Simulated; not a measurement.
# InRh: the effect of target pressure

InRh:

```
CELL_PARAMETERS angstrom
3.19600 0.00000 0.00000
0.00000 3.19600 0.00000
0.00000 0.00000 3.19600
ATOMIC_POSITIONS crystal
In 0.50000 0.50000 0.50000
Rh 0.00000 0.00000 0.00000
```

Alike in all runs:

- Program: an electronic-structure code
- Task: relaxation of cell and atoms
- Functional: PBEsol
- Potentials or basis: all-electron LAPW, scalar-relativistic
- Basis error allowed: 0.001 eV/atom
- k mesh: 8 × 8 × 8
- Occupations: fermi-dirac, width 0.05 eV
- Spin: no spin polarisation

Each run relaxes the cell or the atoms first.

```csv
target pressure,relaxed volume (Å³/atom)
0 GPa,?
5 GPa,15.79
10 GPa,15.42
20 GPa,14.80
30 GPa,14.30
```

Q: What does the run with target pressure 0 GPa give?

A: Relaxed volume 16.22 Å³/atom.

Worked out: In Murnaghan's law V^(-B') rises as a straight line in P. The other rows fit best with B' = 4.6, V0 = 16.22 Å³/atom and B0 = 176 GPa, which gives 16.22 Å³/atom at 0 GPa, against the run's 16.22.

Timing: 5 timed runs behind this (PBEsol cell relaxation; inputs of 2 atoms) took 70 to 91 s of wall time each (median 86 s), on one thread of Intel Xeon at 2.5 GHz (Skylake/Cascade Lake). The hosts were shared with other jobs. The program was a development build.
